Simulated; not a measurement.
The cell is SrCd2P2 (P-3m1) from a database of computed structures; cell and atoms were relaxed with r2SCAN. It is trigonal, P-3m1 (No. 164); conventional cell a = 4.356 Å, c = 7.300 Å, 23.99 Å³ an atom. Sr is surrounded by 6 P at 3.13 Å; Cd is surrounded by 4 P at 2.64–2.78 Å; P is surrounded by 4 Cd at 2.64–2.78 Å and 3 Sr at 3.13 Å.

3 runs of a plane-wave code on this cell differ in the functional (and in the settings that go with it). Levels are in eV from each run's valence top; v1 is the last filled band, c1 the first empty one.

Run A, mean stress 0.0 GPa (compression positive):
```tsv
point	v2	v1	c1	c2
Γ	0.00	0.00	1.22	1.33
M	-1.89	-1.29	1.54	3.12
K	-1.99	-1.75	3.45	3.47
A	-0.61	-0.61	1.32	2.19
```

Run B, mean stress -0.2 GPa (compression positive):
```tsv
point	v2	v1	c1	c2
Γ	0.00	0.00	2.09	2.34
M	-2.08	-1.42	2.52	4.16
K	-2.20	-1.96	4.42	4.64
A	-0.68	-0.68	2.34	3.17
```

Run C, mean stress 0.0 GPa (compression positive):
```tsv
point	v2	v1	c1	c2
Γ	0.00	0.00	1.48	1.71
M	-2.02	-1.37	1.88	3.50
K	-2.14	-1.89	3.77	3.96
A	-0.66	-0.66	1.71	2.54
```

Problem. Match the runs to r2SCAN, HSE06, PBE0.

Solution. A is r2SCAN, B is PBE0, C is HSE06. In order of the gap: r2SCAN 1.22, HSE06 1.48, PBE0 2.09 eV.

No spin polarisation and no zero-point or thermal motion.

The runs are scalar-relativistic, without spin-orbit coupling.

The program warns that its thresholds are loose for a hybrid's stress.

The meshes of the hybrids are coarse, so their gaps aren't converged to the digits shown.

Wall times with 5 atoms in the input: PBE band structure, 8.2 s; PBE relaxation, 8.2 s; r2SCAN single point, 13 s; r2SCAN relaxation, 21 s; PBE0 single point, 59 s; HSE06 single point, 60 s. They ran on 4 threads of Arm Neoverse V2. Launch command: `dft run input.yaml --threads 4 --pin off --max-ram 5529MiB --backend cpu --events-out ev --progress --plain --runs-dir out`. This isn't a like-for-like benchmark. The hosts were shared, and the program was a development build.
